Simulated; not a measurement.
# TiPt: equation of state

How stiff is TiPt, and at what volume does the pressure vanish? The cell is scaled evenly, atoms carried along, and solved with LAPW, PAW and all-electron datasets made for the crystal.

Computed with an electronic-structure code (DFT PBE, scalar-relativistic, unless a step's input says otherwise).

### Step 1. The structure to begin with

The structure is cubic, space group Pm-3m (No. 221). The conventional cell has a = 3.192 Å, b = 3.192 Å, c = 3.192 Å, α = 90.00°, β = 90.00°, γ = 90.00°. Around Ti (site symmetry m-3m) lie 8 Pt at 2.76 Å. Pt (site symmetry m-3m) has 8 Ti at 2.76 Å as nearest neighbours.

Coordinates:

```
Ti Pt
1.0
     3.19200    0.00000    0.00000
     0.00000    3.19200    0.00000
     0.00000    0.00000    3.19200
Ti Pt
1 1
Direct
  0.50000 0.50000 0.50000
  0.00000 0.00000 0.00000
```

The structure is an experimental refinement, used without relaxation.

Atoms are numbered in the order of the input: Ti1, Pt2.

### Step 2. Volume × 0.95, LAPW

Input file input.yaml:

```yaml
crystal:
  lattice:
    - [3.1378878514, 0.0, 0.0]
    - [0.0, 3.1378878514, 0.0]
    - [0.0, 0.0, 3.1378878514]
  atoms:
    - { symbol: Ti, position: [0.5, 0.5, 0.5] }
    - { symbol: Pt, position: [0.0, 0.0, 0.0] }
kpoints:
  mp_grid: { grid: [10, 10, 10] }
scf:
  occupations: { method: fermi_dirac, width: 0.05 }
hamiltonian:
  xc: pbe
  pseudopotentials: { kind: all_electron, lapw: { basis_error: 0.0005 } }
output:
  forces: true
  stress: true
  eigenvalues: true
```

Started as:

```
$ dft run input.yaml --threads 1 --pin off --max-ram 2048MiB --backend cpu --events-out ev --progress --plain --runs-dir out
```

### Step 3. Volume × 0.95, PAW

Edit input.yaml of step 2 so:

```diff
@@ -14,3 +14,3 @@
   xc: pbe
-  pseudopotentials: { kind: all_electron, lapw: { basis_error: 0.0005 } }
+  pseudopotentials: { kind: paw }
 output:
@@ -19 +19,6 @@
   eigenvalues: true
+  efg: { contact_densities: true }
+  write_density: true
+  write_potential: true
+  elf: true
+  volumetric_format: npy
```

### Step 4. Volume × 0.95, crystal datasets

Edit input.yaml of step 3 so:

```diff
@@ -14,3 +14,3 @@
   xc: pbe
-  pseudopotentials: { kind: paw }
+  pseudopotentials: { kind: all_electron, datasets: crystal }
 output:
@@ -20,5 +20 @@
   efg: { contact_densities: true }
-  write_density: true
-  write_potential: true
-  elf: true
-  volumetric_format: npy
```

### Step 5. Volume × 0.975, LAPW

Input file input.yaml:

```yaml
crystal:
  lattice:
    - [3.1651752024, 0.0, 0.0]
    - [0.0, 3.1651752024, 0.0]
    - [0.0, 0.0, 3.1651752024]
  atoms:
    - { symbol: Ti, position: [0.5, 0.5, 0.5] }
    - { symbol: Pt, position: [0.0, 0.0, 0.0] }
kpoints:
  mp_grid: { grid: [10, 10, 10] }
scf:
  occupations: { method: fermi_dirac, width: 0.05 }
hamiltonian:
  xc: pbe
  pseudopotentials: { kind: all_electron, lapw: { basis_error: 0.0005 } }
output:
  forces: true
  stress: true
  eigenvalues: true
```

### Step 6. Volume × 0.975, PAW

Edit input.yaml of step 5 so:

```diff
@@ -14,3 +14,3 @@
   xc: pbe
-  pseudopotentials: { kind: all_electron, lapw: { basis_error: 0.0005 } }
+  pseudopotentials: { kind: paw }
 output:
@@ -19 +19,6 @@
   eigenvalues: true
+  efg: { contact_densities: true }
+  write_density: true
+  write_potential: true
+  elf: true
+  volumetric_format: npy
```

### Step 7. Volume × 1.025, LAPW

Input file input.yaml:

```yaml
crystal:
  lattice:
    - [3.2183813616, 0.0, 0.0]
    - [0.0, 3.2183813616, 0.0]
    - [0.0, 0.0, 3.2183813616]
  atoms:
    - { symbol: Ti, position: [0.5, 0.5, 0.5] }
    - { symbol: Pt, position: [0.0, 0.0, 0.0] }
kpoints:
  mp_grid: { grid: [10, 10, 10] }
scf:
  occupations: { method: fermi_dirac, width: 0.05 }
hamiltonian:
  xc: pbe
  pseudopotentials: { kind: all_electron, lapw: { basis_error: 0.0005 } }
output:
  forces: true
  stress: true
  eigenvalues: true
```

### Step 8. Volume × 1.025, PAW

Edit input.yaml of step 7 so:

```diff
@@ -14,3 +14,3 @@
   xc: pbe
-  pseudopotentials: { kind: all_electron, lapw: { basis_error: 0.0005 } }
+  pseudopotentials: { kind: paw }
 output:
@@ -19 +19,6 @@
   eigenvalues: true
+  efg: { contact_densities: true }
+  write_density: true
+  write_potential: true
+  elf: true
+  volumetric_format: npy
```

### Step 9. Volume × 1.05, LAPW

Input file input.yaml:

```yaml
crystal:
  lattice:
    - [3.244337171, 0.0, 0.0]
    - [0.0, 3.244337171, 0.0]
    - [0.0, 0.0, 3.244337171]
  atoms:
    - { symbol: Ti, position: [0.5, 0.5, 0.5] }
    - { symbol: Pt, position: [0.0, 0.0, 0.0] }
kpoints:
  mp_grid: { grid: [10, 10, 10] }
scf:
  occupations: { method: fermi_dirac, width: 0.05 }
hamiltonian:
  xc: pbe
  pseudopotentials: { kind: all_electron, lapw: { basis_error: 0.0005 } }
output:
  forces: true
  stress: true
  eigenvalues: true
```

### Step 10. Volume × 1.05, PAW

Edit input.yaml of step 9 so:

```diff
@@ -14,3 +14,3 @@
   xc: pbe
-  pseudopotentials: { kind: all_electron, lapw: { basis_error: 0.0005 } }
+  pseudopotentials: { kind: paw }
 output:
@@ -19 +19,2 @@
   eigenvalues: true
+  efg: { contact_densities: true }
```

### Step 11. Volume × 1.05, crystal datasets

Edit input.yaml of step 10 so:

```diff
@@ -14,3 +14,3 @@
   xc: pbe
-  pseudopotentials: { kind: paw }
+  pseudopotentials: { kind: all_electron, datasets: crystal }
 output:
```

(Steps that only read results are left out.)

**Question.** What will these runs give? Wanted: equilibrium volume; bulk modulus (for each run or level that gives them).

**Answer**, as computed:

```
                      quantity           value
     equilibrium volume (LAPW)  16.085 Å³/atom
           bulk modulus (LAPW)         183 GPa
its pressure derivative (LAPW)             4.6
      equilibrium volume (PAW)  16.086 Å³/atom
            bulk modulus (PAW)         183 GPa
 its pressure derivative (PAW)             4.6
```

What this shows: By LAPW, the pressure vanishes at 16.08 Å³/atom (-1.1 % from the starting cell) and the bulk modulus there is 183 GPa (Birch-Murnaghan, third order). PAW's volume lies +0.01 % and its modulus less than 0.1 % from LAPW's. No thermal or zero-point expansion is included. Spin-orbit coupling is left out, though the cell holds Pt; in elements this heavy it can shift bands and gaps by tenths of an eV.

Time and hardware: 13 timed runs behind this (inputs of 2 atoms) took 3 to 18 s of wall time each (median 13 s), on one thread (processor not recorded). The program was a development build.
